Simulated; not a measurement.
# Lattice dynamics at Γ of Zr₂N₂S (P-3m1)

Perturbation theory with PBEsol in a PAW code on the PBEsol cell, ground state and force constants on a 6×6×4 mesh. No spin polarisation and no zero-point or thermal motion.

Space group P-3m1 (No. 164), trigonal; conventional cell a = 3.593 Å, c = 6.369 Å, 14.24 Å³ an atom. Zr has 4 N at 2.12–2.17 Å and 3 S at 2.80 Å; S has 6 Zr at 2.80 Å; N has 4 Zr at 2.12–2.17 Å.

```yaml
crystal:
  lattice:
    - [3.59278, 0.00000, 0.00000]
    - [-1.79639, 3.11144, 0.00000]
    - [0.00000, 0.00000, 6.36914]
  atoms:
    - { symbol: Zr, position: [0.66667, 0.33333, 0.29499] }
    - { symbol: Zr, position: [0.33333, 0.66667, 0.70501] }
    - { symbol: S, position: [0.00000, 0.00000, 0.00000] }
    - { symbol: N, position: [0.66667, 0.33333, 0.63515] }
    - { symbol: N, position: [0.33333, 0.66667, 0.36485] }
```

Optical modes without the longitudinal term:
```json
{"ω (cm⁻¹)": "162", "degeneracy": "2", "IR intensity, summed over the level ((D/Å)²/amu)": "0.00"}
{"ω (cm⁻¹)": "186", "degeneracy": "2", "IR intensity, summed over the level ((D/Å)²/amu)": "16.42"}
{"ω (cm⁻¹)": "253", "degeneracy": "1", "IR intensity, summed over the level ((D/Å)²/amu)": "24.00"}
{"ω (cm⁻¹)": "272", "degeneracy": "1", "IR intensity, summed over the level ((D/Å)²/amu)": "0.00"}
{"ω (cm⁻¹)": "496", "degeneracy": "2", "IR intensity, summed over the level ((D/Å)²/amu)": "136.29"}
{"ω (cm⁻¹)": "537", "degeneracy": "1", "IR intensity, summed over the level ((D/Å)²/amu)": "28.07"}
{"ω (cm⁻¹)": "569", "degeneracy": "1", "IR intensity, summed over the level ((D/Å)²/amu)": "0.00"}
{"ω (cm⁻¹)": "592", "degeneracy": "2", "IR intensity, summed over the level ((D/Å)²/amu)": "0.00"}
```

All optical modes at Γ are real, from 162 to 592 cm⁻¹ without the longitudinal term; this says nothing of other wave vectors. With the long-range field the highest mode reaches 682 cm⁻¹. By the program's warning the force constants, and with them frequencies and ε⁰, aren't converged on this mesh. Of the real levels 4 are infrared active, the strongest at 496 cm⁻¹.

ε∞: 9.87 along x and y, 9.53 along z. With the ions relaxed, ε⁰ is 25.3 along x and y, 23.7 along z. Born charges, averaged over directions: Zr +5.18, S -2.67, N -3.84 e.

For comparison, on the r2SCAN cell the mean ε∞ is 8.57 with r2SCAN (ground state on 6×6×4; least gap 0.89 eV), 9.53 with PBE (ground state on 6×6×4; least gap 0.60 eV).

Timing: 8 timed runs behind this took 4.2 s to 2.5 min of wall time each (median 32 s), on 2 threads of AMD EPYC 7R13 (Zen 3). For example: PBE band structure (5 atoms), 4.2 s; r2SCAN single point (5 atoms), 6 s; PBE relaxation (5 atoms), 26 s; r2SCAN relaxation (5 atoms), 27 s; PBEsol relaxation (5 atoms), 36 s; PBEsol phonon run, 96 s. Launch command: `dft run input.yaml --threads 2 --pin off --max-ram 29491MiB --backend cpu --events-out ev --progress --plain --runs-dir out`. Each time covers all that its run computed. The hosts were shared with other jobs. The program was a development build.
